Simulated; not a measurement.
input.yaml for TlFe$_{2}$S$_{2}$

```yaml
crystal:
  lattice:
    - [-1.813012, 1.813012, 7.264464]
    - [1.813012, -1.813012, 7.264464]
    - [1.813012, 1.813012, -7.264464]
  atoms:
    - { symbol: Tl, position: [0.0, 0.0, 0.0] }
    - { symbol: Fe, position: [0.75, 0.25, 0.5], spin: 2.87 }
    - { symbol: Fe, position: [0.25, 0.75, 0.5], spin: 2.87 }
    - { symbol: S, position: [0.647283, 0.647283, 0.0] }
    - { symbol: S, position: [0.352717, 0.352717, 0.0] }
basis:
  ecutwfc: 420
kpoints:
  mp_grid: { kspacing: 0.84 }
hamiltonian:
  xc: pbe
scf:
  occupations: { method: gaussian, width: 0.1 }
  lower_state_search: "off"
output:
  forces: true
  stress: true
  eigenvalues: true
  populations: true
magnetization:
  spin_polarized: true
accuracy: low
```

Command:

```bash
dft run input.yaml --threads 1 --pin off --max-ram 1331MiB --backend cpu --events-out ev --progress --plain --runs-dir out
```

From the log (HF is the Harris–Foulkes energy, dr2 the density residual in eV):

```text
basis.fft_grid_basis auto: the FFT boxes are laid along the combinations [[1, 0, 1], [0, 1, 1], [0, 0, 1]] of the cell's own vectors, 3.626, 3.626 and 7.704 Å long. The dense box has 25×25×54 points. Along the cell's own vectors, as sized, it would have 54×54×54, 4.67 times as many. Of the 16 symmetry operations that the crystal satisfies within crystal.symmetry.tolerance (time reversal apart …
Pseudopotential: Tl, paw, valence charge 13, recommended cutoff 420 eV (normal)
Pseudopotential: Fe, paw, valence charge 16, recommended cutoff 420 eV (normal)
Pseudopotential: S, paw, valence charge 6, recommended cutoff 420 eV (normal)
Crystal: 5 atoms, lattice volume = 95.514 Å³
Basis set: ecut = 420 eV, 1877 PW (Γ), FFT grids on a1+a3, a2+a3, a3, exchange–correlation on 50×50×108 points (8 copies of the dense FFT grid, shifted against one another)
Bands: 38, of which v1, the nominal top of the filled ones, is band 29 counted from 1 (28 counted from 0)
Symmetry: 16 space group operations
Space group: I4/mmm (ITA 139), of the structure as read, at distance tolerance 4.6e-5 Å
k-points: 6 of 27
Initial density: superposition of atomic densities
Starting moments: Σ|m| = 5.74 μB on 2 of 5 sites
SCF iter   1: HF=-22211.412222 eV  Δρ=5.85e-2 (↑2.38e-2 ↓5.85e-2) dr2=8.78e0  dr2_m=4.06e-1  M=4.853 μB ∫|m|=4.865 μB
spin=Collinear: Kerker preconditioning applied to the charge; magnetization (m = ρ↑ − ρ↓) channel mixes plain (no charge-response kernel on spin).
SCF iter   2: HF=-22210.726012 eV  Δρ=2.63e-2 (↑1.53e-2 ↓2.63e-2) dr2=8.82e-1  dr2_m=8.82e-2  M=5.668 μB ∫|m|=5.700 μB
spin=Collinear: Resta preconditioning applied to the charge; magnetization (m = ρ↑ − ρ↓) channel mixes plain (no charge-response kernel on spin).
SCF iter   3: HF=-22210.663556 eV  Δρ=1.10e-2 (↑8.97e-3 ↓1.10e-2) dr2=3.43e-1  dr2_m=5.27e-3  M=5.668 μB ∫|m|=5.746 μB
SCF iter   4: HF=-22210.612015 eV  Δρ=4.77e-3 (↑4.77e-3 ↓2.57e-3) dr2=4.28e-2  dr2_m=4.05e-3  M=5.700 μB ∫|m|=5.795 μB
   ...
SCF iter  18: HF=-22210.677640 eV  Δρ=1.11e-4 (↑9.74e-5 ↓1.11e-4) dr2=7.07e-7  dr2_m=9.25e-6  M=5.810 μB ∫|m|=5.929 μB
SCF iter  19: HF=-22210.677639 eV  Δρ=1.94e-5 (↑1.62e-5 ↓1.94e-5) dr2=9.24e-7  dr2_m=5.03e-8  M=5.812 μB ∫|m|=5.931 μB
SCF iter  20: F=-22210.677639 eV  HF=-22210.677639 eV  Δρ=5.47e-6 (↑2.65e-6 ↓5.47e-6) dr2=1.50e-8  dr2_m=1.00e-8  M=5.812 μB ∫|m|=5.931 μB
SCF 1 converged in 20 iterations: F = -22210.677639 eV  dr2 = 1.50e-8
SCF converged after 20 iterations
Magnetization: 5.8121 μB (31.4060 up, 25.5940 down)
Absolute magnetization: 5.9314 μB (∫|ρ↑−ρ↓|, with the PAW one-centre terms)
Per-site moments (μB) at R_I (Å): [(0.0471, 1.3775), (2.6725, 0.9686), (2.6725, 0.9686), (0.0609, 0.9686), (0.0609, 0.9686)]
Free energy (F): -22210.677639 eV
E sigma→0 (E₀):  -22210.669380 eV
Entropy (-TS):   -0.016517 eV (-3.303 meV/atom)
Fermi energy:    10.548036 eV
--- Forces (eV/Å), atoms counted from 1 ---
  atom   1  Tl     0.00000000     0.00000000     0.00000000
  atom   2  Fe    -0.00000000    -0.00000000     0.00000000
  atom   3  Fe    -0.00000000    -0.00000000     0.00000000
  atom   4  S      0.00000000     0.00000000     0.08202764
  atom   5  S     -0.00000000     0.00000000    -0.08202764
--- Stress (GPa, compression-positive) ---
        0.490913       0.000000       0.000000
        0.000000       0.490913      -0.000000
        0.000000      -0.000000       0.396229
  P = ⅓ Tr σ = 0.4594 GPa (4.594 kbar)
```

The inputs are trials, many of them unsound on purpose. Their numbers show the effect of the settings and aren't properties of the material.

Timing: of two timed runs behind this (PBE single point; inputs of 5 atoms), the shorter needed 8.7 s of wall time and the longer 23 s, on one thread (processor not recorded). The program was a development build.
